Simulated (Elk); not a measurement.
## SnTe: equation of state with LDA

Crystal: SnTe.

```
CELL_PARAMETERS angstrom
0.00000 3.15085 3.15085
3.15085 0.00000 3.15085
3.15085 3.15085 0.00000
ATOMIC_POSITIONS crystal
Te 0.50000 0.50000 0.50000
Sn 0.00000 0.00000 0.00000
```

```json
{
 "Program": "Elk 11.2.3 (patched build)",
 "Task": "equation of state",
 "Functional": "LDA",
 "Potentials or basis": "APW+lo converged",
 "rgkmax": "10",
 "k mesh": "7 × 7 × 7",
 "Occupations": "fermi-dirac, width 0.05 eV",
 "Spin": "no spin polarisation",
 "Muffin-tin radii": "Sn 2.6, Te 2.6 bohr",
 "gmaxvr": "20",
 "lmaxapw": "10",
 "lmaxo": "8",
 "nrmtscf": "1.5",
 "nxlo": "2",
 "lorbcnd": "yes",
 "nempty": "8",
 "epspot": "1e-06",
 "epsengy": "1e-05",
 "maxscl": "120",
 "tforce": "yes"
}
```

- Equilibrium volume: 30.26 Å³/atom
- Bulk modulus: 51 GPa
- Pressure derivative of the bulk modulus: 4.6

Energy against volume, from the lowest point:
```
volume (Å³/atom)  energy (meV/atom)
          29.404               3.79
          30.030               0.00
          30.656               0.57
          31.281               4.80
          31.907              12.54
          32.532              23.20
          33.158              36.59
```

All runs of the series together: 3.4 min on 2 threads of Arm Neoverse V2 (shared host).

 Zero-point motion and thermal expansion aren't in these numbers.
